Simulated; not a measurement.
**CaZn$_{2}$P$_{2}$: the gap against volume**

CaZn$_{2}$P$_{2}$, P-3m1, a = 3.940 Å, c = 6.642 Å. The structure is a COD entry; whether it is the stable form wasn't checked. The program: LDA, PAW, 420 eV, Γ-centred 12×12×4 mesh on 5 atoms, Gaussian smearing 0.02 eV; no spin polarisation. Shape and atoms are relaxed at each volume; x = ln(V/V0) with V0 = 17.862 Å³/atom. The gap is read at the mesh points alone.

| x | gap y (eV) |
| --- | --- |
| -0.1278 | 0.496 |
| -0.0943 | 0.536 |
| -0.0619 | 0.572 |
| -0.0305 | 0.606 |
| 0.0000 | 0.638 |
| 0.0296 | 0.665 |
| 0.0583 | ? |
| 0.0953 | 0.721 |

Problem. Fit a straight line to the other rows, give the volume deformation potential of the gap and its pressure coefficient, and predict the missing gap. B0 = 80.4 GPa.

Solution. Means x = -0.02709, y = 0.60486; Σ(Δx)² = 0.03481, ΣΔxΔy = 0.03525; the slope is their ratio. y = 0.6323 + 1.013 x. The slope is the deformation potential a = dE_g/d ln V = 1.01 eV, and dE_g/dP = −a/B0 = -12.6 meV/GPa. At x = 0.0583 the fit asked for gives 0.691 eV. The run gave 0.691 eV, the same to the digits shown.

Semilocal functionals give gaps under the measured ones; changes of the gap mostly carry over better.

Cost: 8 runs of about 6.9 core-minutes in all, on Arm Neoverse V1 (shared hosts).